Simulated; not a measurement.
Notes on LuGeAu

```
CELL_PARAMETERS angstrom
4.43535 0.00000 0.00000
-2.21767 3.84113 0.00000
0.00000 0.00000 7.20780
ATOMIC_POSITIONS crystal
Ge 0.33330 0.66670 0.28860
Ge 0.66660 0.33330 0.78860
Lu 0.00000 0.00000 0.99410
Lu 0.00000 0.00000 0.49410
Au 0.33330 0.66670 0.70000
Au 0.66660 0.33330 0.20000
```

Method: PBE, no spin polarisation; PAW, plane waves to 420 eV, 9×9×5 Γ-centred mesh, fermi-dirac occupations (width 0.1 eV), atoms fixed.

**At the Fermi level.** It is a metal, with about 0.51 states/eV a cell as the mean within 0.25 eV of the Fermi level, mostly Lu d (51 %) and Ge p (21 %).
**Charges.** Bader charges in e: Lu +1.63, Ge -0.43, Au -1.21. In the mean Lu gives up most and Au takes most.
**Forces.** The largest is on Au5 (and as large on other atoms): 0.06 eV/Å, components (0.00, 0.00, -0.06). It makes 104° with the line to a nearest neighbour, Ge2 at 2.64 Å.
**Stress.** The pressure is -0.1 GPa (compression positive), so with the atoms held at these fractions the cell is close to zero pressure.

Origin: a database entry at a rescaled volume.

The run behind this (6 atoms in its input) took 96 s of wall time on one thread (processor not recorded). The program was a development build.
